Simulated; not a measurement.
A 4-atom cell of InP (P6_3mc) from a materials database, relaxed with r2SCAN, was run in a PAW code under altered settings. All numbers are computed, without spin polarisation but where a row says otherwise.

```
In P
1.0
     4.17037    0.00000    0.00000
    -2.08518    3.61164    0.00000
     0.00000    0.00000    6.84473
In P
2 2
Direct
  0.66667 0.33333 0.50024
  0.33333 0.66667 0.00024
  0.66667 0.33333 0.87476
  0.33333 0.66667 0.37476
```

The base run's other keys:
```yaml
kpoints:
  mp_grid: { grid: [6, 6, 2] }
hamiltonian:
  xc: hse06
scf:
  occupations: { method: fixed }
  n_extra_bands: 5
```

It takes 14 iterations with 1985 plane waves at 420 eV and 14 k points, and leaves a mean stress of -0.28 GPa. The gap over this mesh is 1.419 eV. It ran on 4 threads of Arm Neoverse N1, with other jobs on the host.

Outcomes, with energy and stress as changes against the base:
```tsv
setting	outcome	ΔF (meV/atom)	Δ mean stress (GPa)	gap on the mesh (eV)	iterations	wall time
PBE hybrid, exx coeff 0.4, omega 0.2078 1/Å	converged	–	-1.0	1.939	16	38 s
PBE hybrid, exx coeff 0.15, omega 0.5 1/Å	converged	–	+1.2	0.866	12	35 s
PBE hybrid, exx coeff 1.0, omega 0.2078 1/Å	converged	–	-4.3	4.321	20	49 s
scf.exx.max_outer_iter: 2	converged	0.0	0.0	1.419	16	36 s
hamiltonian.pseudopotentials: nc (cutoff then 952 eV)	cut off	–	–	–	18	2.7 min
```
A dash marks a value that wasn't obtained or can't be compared. «Cut off» means the job's short time limit, which needn't be the setting's fault. Stress is positive in compression. The base took 36 s. The base's mesh is coarse for a hybrid, so its own values aren't converged.

- PBE hybrid, exx coeff 0.4, omega 0.2078 1/Å. That is 40 % exact exchange, screened with ω = 0.2078 1/Å, against HSE06's 25 % screened at 0.208 1/Å. The mean stress moves by -1.0 GPa and the gap on the mesh by +0.520 eV (to 1.939). Totals of different functionals aren't comparable.
- PBE hybrid, exx coeff 0.15, omega 0.5 1/Å. That is 15 % exact exchange, screened with ω = 0.5 1/Å, against HSE06's 25 % screened at 0.208 1/Å. The mean stress moves by +1.2 GPa and the gap on the mesh by -0.554 eV (to 0.866). Totals of different functionals aren't comparable.
- PBE hybrid, exx coeff 1.0, omega 0.2078 1/Å. That is 100 % exact exchange, screened with ω = 0.2078 1/Å, against HSE06's 25 % screened at 0.208 1/Å. The mean stress moves by -4.3 GPa and the gap on the mesh by +2.902 eV (to 4.321). Totals of different functionals aren't comparable.
- hamiltonian.pseudopotentials: nc. It was cut off at its time limit, after 18 iterations (the base needs 14).

Within 1 meV an atom, 0.1 GPa and 0.005 eV of the base stay: scf.exx.max_outer_iter: 2.

Spin-orbit coupling is left out, which matters wherever the heavy atoms make up the band edges.

The stress of a hybrid is loosely converged in these runs.

The meshes of the hybrids are coarse, so their gaps aren't converged to the digits shown.
